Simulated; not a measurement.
# What is wrong with this input? (Ti₂O)

Intended: Ti₂O, PBEsol, plane waves and PAW. The input:

```yaml
crystal:
  lattice:
    - [2.9193980238, 0.0, 0.0]
    - [-1.4596990119, 2.5282728524, 0.0]
    - [0.0, 0.0, 4.713]
  atoms:
    - { symbol: Ti, position: [0.6666666667, 0.3333333333, 0.27874] }
    - { symbol: Ti, position: [0.3333333333, 0.6666666667, 0.72126] }
    - { symbol: O, position: [0.0, 0.0, 0.0] }
basis:
  ecutwfc: 420
kpoints:
  mp_grid: { grid: [18, 18, 10] }
hamiltonian:
  xc: pbesol
scf:
  occupations: { method: gaussian, width: 0.1 }
output:
  forces: true
  stress: true
  eigenvalues: true
  force: true
```

Command:

```bash
dft run input.yaml --threads 1 --pin off --max-ram 2560MiB --backend cpu --events-out ev --progress --plain --runs-dir out
```

Output, shortened:

```text
Error: YAML parse error: error: line 22 column 3: unknown field `force`, expected one of write_density, write_potential, write_potential_components, volumetric_format, write_bands, fatbands, populations, hubbard, elf, band_densities, bader, dos, optics, efg, charged_corrections, wannier …
  --> <input>:22:3
   |
20 |   stress: true
21 |   eigenvalues: true
22 |   force: true
   |   ^ unknown field `force`, expected one of write_density, write_potential, write_potential_components, volumetric_format, write_bands, fatbands, populations, hubbard, elf, band_densities, bader, dos, optics, efg, charged_corrections, wannier, polarization, topological_invariants, transmission …
23 | checkpoint: { write: ck, compress: false, write_wavefunctions: fals…
   |
```

**Question.** What is the cause?
A. A functional's name that the program doesn't know
B. A Hubbard U on a shell that the atom lacks
C. A key that the program doesn't know
D. Too few SCF iterations allowed
E. Spin-orbit coupling without non-collinear spin

**Answer.** C. The parser takes only the keys that it knows. The cure is the key removed, its setting being given under the right name.

The change to the input:

```diff
 output:
-  force: true
```

With the mended input the run converges and gives a pressure of 4.43 GPa, a largest force of 1.329 eV/Å.

Time of the mended run: 28 s on 1 thread of Intel(R) Xeon(R) Processor @ 2.50GHz (Skylake/Cascade Lake), with other jobs on the host, peak memory 0.47 GiB.